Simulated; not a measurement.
# NaTiS2: bands on a fine mesh, and optics, part 2 of 3

What do the bands imply for light and for carriers? Levels are solved on a fine mesh after the ground state. Runs: cell and atoms relaxed (PAW); reference run (PAW and LAPW).

DFT PBEsol.

### 4 Reference run, fine mesh, PAW

Input file input.yaml:

```yaml
crystal:
  lattice:
    - [1.73923619798, 1.00414848709, 6.68807882741]
    - [-1.73923619798, 1.00414848709, 6.68807882741]
    - [0.0, -2.00829697418, 6.68807882741]
  atoms:
    - { symbol: Na, position: [0.5, 0.5, 0.5] }
    - { symbol: Ti, position: [0.0, 0.0, 0.0] }
    - { symbol: S, position: [0.262578987572, 0.262578987572, 0.262578987572] }
    - { symbol: S, position: [0.737421012428, 0.737421012428, 0.737421012428] }
kpoints:
  mp_grid: { grid: [12, 12, 12] }
scf:
  occupations: { method: fermi_dirac, width: 0.1 }
hamiltonian:
  xc: pbesol
  pseudopotentials: { kind: paw }
output:
  forces: true
  stress: true
  eigenvalues: true
  eigenstates:
    nscf_kmesh: { grid: [16, 16, 16] }
    de_dk: true
    e_range: [-14, 14]
  optics:
    e_range: [0, 25]
    de: 0.2
    sigma: 0.1
    bands: { spectra_wanted_up_to: 25 }
    nscf_kmesh: { grid: [16, 16, 16] }
    drude_damping: 0.1
checkpoint:
  write: ck
  write_wavefunctions: false
```

Run with:

```
$ dft run input.yaml --threads 2 --pin off --max-ram 6144MiB --backend cpu --events-out ev --progress --plain --runs-dir out
```

The program printed:

```text
basis.fft_grid_basis auto: the FFT boxes are laid along the combinations [[1, 0, -1], [0, 1, -1], [0, 0, 1]] of the cell's own vectors, 3.478, 3.478 and 6.983 Å long. The dense box has 24×24×48 points. Along the cell's own vectors, as sized, it would have 48×48×48, 4.00 times as many. Of the 12 symmetry operations that the crystal satisfies within crystal.symmetry.tolerance (time reversal apart; of a slab, those that keep its plane) the dense box along the cell's own vectors carries 12, and the one as laid loses 8 of those. basis.fft_grid_basis: typed keeps the cell's own vectors: state it where this run's energies or levels are differenced outside the engine with another run's, or held beside a run that keeps those vectors.
Engine: dft
Pseudopotentials: kind: paw
Pseudopotential: Na, paw, valence charge 9, recommended cutoff 420 eV (normal), Na.paw
Pseudopotential: Ti, paw, valence charge 12, recommended cutoff 420 eV (normal), Ti.paw
Pseudopotential: S, paw, valence charge 6, recommended cutoff 420 eV (normal), S.paw
Functional definition: PBEsol
  exchange = pbesol_x
  correlation = pbesol_c
Crystal: 4 atoms, lattice volume = 70.082 Å³
Basis set: ecut = 420 eV, 1361 PW (Γ), FFT grids on a1−a3, a2−a3, a3, exchange–correlation on 48×48×96 points (8 copies of the dense FFT grid, shifted against one another)
Bands: 21, of which v1, the nominal top of the filled ones, is band 17 counted from 1 (16 counted from 0)
Symmetry: 12 space group operations
Space group: R-3m (ITA 166), of the structure as read, at distance tolerance 4.1e-5 Å
k-points: 189 of 1728
Non-local potential: Na, projectors of the file, l = 0: 3, l = 1: 2, l = 2: 1
Non-local potential: Ti, projectors of the file, l = 0: 3, l = 1: 2, l = 2: 3, l = 3: 1
Non-local potential: S, projectors of the file, l = 0: 2, l = 1: 2, l = 2: 2
PAW form: soft (Blöchl's): semilocal exchange-correlation on the pseudo side does not see the compensation charge
PAW frozen core: Na, regenerated for the run's functional, and the local potential with it (the file was generated under x = pbe(κ = 0.804, μ = 0.2195149727645171), c = pbe(β = 0.06672455060314922))
PAW frozen core: Ti, regenerated for the run's functional, and the local potential with it (the file was generated under x = pbe(κ = 0.804, μ = 0.2195149727645171), c = pbe(β = 0.06672455060314922))
PAW frozen core: S, regenerated for the run's functional, and the local potential with it (the file was generated under x = pbe(κ = 0.804, μ = 0.2195149727645171), c = pbe(β = 0.06672455060314922))
PAW one-centre angular grid: Na, 110 points (default); XC on 64 Gauss nodes
PAW one-centre angular grid: Ti, 590 points (default); XC on 64 Gauss nodes
PAW one-centre angular grid: S, 110 points (default); XC on 64 Gauss nodes
Initial density: superposition of atomic densities (neutral atoms: chi_scale 0, normalization atom), corrected by the library's trained network
Initial wavefunctions: pseudopotential atomic-orbital guess
Functional: x = pbesol(κ = 0.804, μ = 0.12345679012345678), c = pbesol(β = 0.046)
SCF iter   1: F=—  HF=-5725.274670 eV  |F-HF|=—  |Δ(HF+E_count)|=         —  Δρ=5.03e-3  dr2=2.16e-2  ethr=1.77e-3  ⟨swp⟩=5.0  Hψ=18767  notcnv=0
preconditioner: auto → Kerker (q_TF=auto, 2.406 Å⁻¹)  [metal: Δε(μ)=0.002 eV  Ē_g=7.475 eV  σ=0.100 eV  W_gap=0.01  n_scr=16 (ndim 8)  ℏωp=18.3 eV  f_vac=0.004  D(μ)=2.29/eV (n_scr^D=22)]
SCF iter   2: F=—  HF=-5725.269074 eV  |F-HF|=—  |Δ(HF+E_count)|=   5.60e-3  Δρ=2.67e-3  dr2=7.42e-3  ethr=6.56e-5  ⟨swp⟩=2.0  Hψ=5977  notcnv=0
SCF iter   3: F=—  HF=-5725.267178 eV  |F-HF|=—  |Δ(HF+E_count)|=   1.90e-3  Δρ=6.00e-4  dr2=4.09e-4  ethr=2.25e-5  ⟨swp⟩=2.0  Hψ=5494  notcnv=0
SCF iter   4: F=—  HF=-5725.267129 eV  |F-HF|=—  |Δ(HF+E_count)|=   4.96e-5  Δρ=1.99e-4  dr2=8.88e-5  ethr=1.24e-6  ⟨swp⟩=2.8  Hψ=7135  notcnv=0
SCF iter   5: F=—  HF=-5725.267117 eV  |F-HF|=—  |Δ(HF+E_count)|=   1.14e-5  Δρ=9.20e-5  dr2=2.29e-5  ethr=2.69e-7  ⟨swp⟩=2.3  Hψ=6300  notcnv=0
SCF iter   6: F=—  HF=-5725.267111 eV  |F-HF|=—  |Δ(HF+E_count)|=   6.06e-6  Δρ=3.38e-5  dr2=2.69e-6  ethr=6.94e-8  ⟨swp⟩=2.1  Hψ=5330  notcnv=0
SCF iter   7: F=—  HF=-5725.267111 eV  |F-HF|=—  |Δ(HF+E_count)|=   5.16e-7  Δρ=8.30e-6  dr2=6.78e-8  ethr=8.15e-9  ⟨swp⟩=2.0  Hψ=5220  notcnv=0
SCF iter   8: F=—  HF=-5725.267111 eV  |F-HF|=—  |Δ(HF+E_count)|=   1.45e-8  Δρ=2.26e-6  dr2=5.14e-9  ethr=2.05e-10  ⟨swp⟩=2.0  Hψ=5088  notcnv=0
SCF iter   9: F=—  HF=-5725.267111 eV  |F-HF|=—  |Δ(HF+E_count)|=  1.67e-10  Δρ=3.94e-7  dr2=1.20e-10  ethr=1.56e-11  ⟨swp⟩=2.0  Hψ=5418  notcnv=0
SCF iter  10: F=—  HF=-5725.267111 eV  |F-HF|=—  |Δ(HF+E_count)|=  1.36e-11  Δρ=1.22e-7  dr2=1.45e-11  ethr=1.00e-12  ⟨swp⟩=1.0  Hψ=3969  notcnv=0
SCF iter  11: F=-5725.267111 eV  HF=-5725.267111 eV  |F-HF|=1.82e-12  |Δ(HF+E_count)|=  9.09e-13  Δρ=4.16e-8  dr2=1.65e-12  ethr=1.00e-12  ⟨swp⟩=5.0  Hψ=15801  notcnv=0
SCF 1 converged in 11 iterations: F = -5725.267111 eV  dr2 = 1.65e-12
NSCF: frozen V_eff on 417 k-points
Optics k sum: 0 of 417 k-points
[...]
NSCF: frozen V_eff on 417 k-points
output.optics: what the bands over the 67 summed would add to eps1, eps2 and the energy-loss function is held between a lower and an upper bound (6 Lanczos steps). eps1, eps2 and their loss function (loss_summed_bands) are given on every row as the summed bands alone make them. Along an axis, on a row where the two bounds hold the loss function to about 1 % of the greater of itself and 0.5 % of |1/eps|, its cell (loss_completed) is given, with the completed eps1 and eps2 that it is formed of (a cell that is left empty reads nan in the table and null in the record). The two bounds hold it so along every axis on all 125 rows up to 25.000 eV. The run works to bound the rows up to 25.000 eV and no higher ones: a peak of the loss function over that energy may be left empty with no warning. To have the run work for it, set output.optics.bands.spectra_wanted_up_to to a higher energy. perfect_screening_sum, loss_f_sum_n_eff and, beside carriers, perfect_screening_limit are those of loss_summed_bands: over the bounded function the two sums would run over rows that are not all bounded, and lack what the bands left out lay past the top of the energy grid. Bounded is said of the bands left out alone, which are those that the basis at basis.ecutwfc holds: it says nothing of that cutoff, of the k-point mesh, of what the sum inside its cells errs by (eps2_relative_error), of the factors of all_electron_strengths, nor of how far the SCF is converged. The bands left out are taken at the k-points, and what their mean over the points' cells stands off that by is in neither bound: the run's estimate of it, which the test of a row counts in, is 0.05 % of |eps| at the most among the values given; where the mean stood off by over 0.5 % the points' spread read 0.1 to 3 times that
SCF converged after 11 iterations
Free energy (F): -5725.267111 eV
Harris-Foulkes:  -5725.267111 eV  (|F-HF|=1.82e-12)
Internal energy: -5725.192836 eV  (E = F + TS)
E sigma→0 (E₀):  -5725.229973 eV
Entropy (-TS):   -0.074275 eV (-18.569 meV/atom)
Fermi energy:    8.913062 eV
--- Per-component energies (eV) ---
  E_band       = -374.609593
  E_kinetic    = 610.026846
  E_local      = -2498.193413  (includes V_loc(G=0)·N_el)
  E_nonlocal   = 181.454821
  E_hartree    = 949.924355
  E_xc         = -330.061437
  E_vxc        = -349.539669  (∫ρ·V_xc dr)
  E_paw        = -2443.685485  (= ΣΔE_a)
  E_vpaw       = -218.206981  (= ΣTr[D̂ρ^β])
  E_aug_tail   = 0.000084  (compensation charges beyond the density's cutoff)
  E_ewald      = -2194.976583
  E_core_change = 0.317977  (= ΣΔE_core)
  E_smearing   = -0.074275  (= −TS)
  E_closure    = -0.000000  (closes the sum)
  Σ components = -5725.267111   (vs F -5725.267111, Δ=0.00e0)
--- Forces (eV/Å), atoms counted from 1 ---
  atom   1  Na    -0.00000000     0.00000000    -0.00000000
  atom   2  Ti    -0.00000000     0.00000000     0.00000000
  atom   3  S     -0.00000000     0.00000000    -0.00133051
  atom   4  S      0.00000000    -0.00000000     0.00133051
  max |Σ_I F_I| component: 1.01e-18 eV/Å
--- Stress (GPa, compression-positive) ---
        0.000321       0.000000       0.000000
        0.000000       0.000321      -0.000000
        0.000000      -0.000000       0.011758
  P = ⅓ Tr σ = 0.0041 GPa (0.041 kbar)
--- Band table (eV; the first three rows and the last of 189) ---
  k-point 0: bands = ["-48.6517", "-43.1498", "-25.0104", "-25.0104", "-24.9483", "-15.2445", "-15.2267", "-15.2267", "-5.5692", "-4.3402", "2.6111", "5.4198", "5.4198", "6.5654", "7.7250", "7.7250", "8.9727", "8.9727", "9.0085", "11.5116", "11.5116"]
  k-point 1: bands = ["-48.6510", "-43.1495", "-25.0180", "-25.0121", "-24.9468", "-15.2434", "-15.2313", "-15.2277", "-5.4920", "-4.3173", "2.7118", "5.1412", "5.4388", "6.7156", "7.1499", "7.4820", "8.9761", "9.1852", "9.2028", "11.2296", "11.4565"]
  k-point 2: bands = ["-48.6492", "-43.1489", "-25.0387", "-25.0168", "-24.9426", "-15.2439", "-15.2402", "-15.2305", "-5.2717", "-4.2522", "2.9985", "4.6350", "5.4816", "6.0456", "6.7960", "7.0537", "8.8734", "9.4970", "9.5737", "10.9067", "11.3688"]
  k-point 188: bands = ["-48.6517", "-43.1498", "-25.0104", "-25.0104", "-24.9483", "-15.2450", "-15.2267", "-15.2267", "-5.4369", "-4.5440", "3.4331", "5.0448", "5.4419", "5.4419", "7.6518", "7.6518", "8.9792", "8.9792", "9.5545", "11.6072", "11.6072"]
--- Fermi surface from the table of eigenstates, both spin states counted (twice the sheets' area in a run without spin) ---
  How far the three rows differ hints at the mesh's error and does not bound it.
  reading                E - E_F (eV)   area (Å⁻²)  resistivity times mean free path along x, y, z (Ω·m²), under one mean free path over the surface
  by tetrahedra                0.0333       19.112  1.1072e-15  1.1072e-15  1.4477e-14
  by the states' slopes        0.0274       17.589  1.2037e-15  1.2037e-15  1.5519e-14
  on every second point        0.0210       20.772  1.0461e-15  1.0461e-15  7.9027e-15
```

Run time: 11 min. Hardware: 2 threads of Intel Xeon Platinum 8259CL at 2.50GHz (Skylake/Cascade Lake), shared host; peak memory 4.1 GiB.


```csv
E (eV),Re εxx,Im εxx,Re εzz,Im εzz,n,R,loss
1.0,-6.75,4.03,6.29,1.06,0.74,0.712,0.065
2.0,0.22,7.40,9.54,1.00,1.95,0.365,0.135
3.0,4.89,2.28,7.73,2.76,2.27,0.170,0.078
4.0,8.16,5.70,12.08,7.25,3.01,0.291,0.058
5.0,1.01,8.24,5.62,10.41,2.16,0.366,0.120
6.0,-1.84,4.41,2.06,5.95,1.21,0.409,0.193
7.0,0.84,2.40,1.09,6.09,1.30,0.154,0.370
8.0,2.41,4.93,1.21,9.12,1.99,0.240,0.164
9.0,1.02,5.29,-2.87,3.15,1.79,0.282,0.182
10.0,-1.44,3.81,-0.83,2.87,1.15,0.377,0.230
11.0,-0.64,2.87,-0.19,2.49,1.07,0.295,0.332
12.0,-1.20,2.51,-1.19,3.23,0.89,0.360,0.324
13.0,-1.31,1.61,-1.46,1.92,0.62,0.427,0.373
14.0,-1.03,1.37,-1.21,1.06,0.58,0.398,0.466
15.0,-0.93,0.83,-0.82,0.81,0.40,0.477,0.534
16.0,-0.59,0.44,-0.50,0.43,0.27,0.523,0.816
17.0,-0.23,0.42,-0.24,0.59,0.36,0.349,1.842
18.0,-0.11,0.29,-0.17,0.34,0.32,0.350,2.975
19.0,0.07,0.22,0.00,0.17,0.38,0.232,4.241
20.0,0.20,0.17,0.16,0.14,0.48,0.137,2.527
21.0,0.31,0.14,0.29,0.12,0.57,0.081,1.218
22.0,0.39,0.12,0.39,0.12,0.63,0.054,0.699
23.0,0.49,0.07,0.45,0.09,0.70,0.032,0.297
24.0,0.58,0.10,0.55,0.07,0.77,0.019,0.290
25.0,0.61,0.09,0.62,0.07,0.78,0.016,0.246
```

Sheets of the Fermi surface:

```
spin  band  filled share of the zone  states (1/eV/cell)  mean speed (10⁶ m/s)  area (1/Å²)
both    17                     0.500               2.281                  0.37         9.88
```

(Part 2 of 3 ends here.)
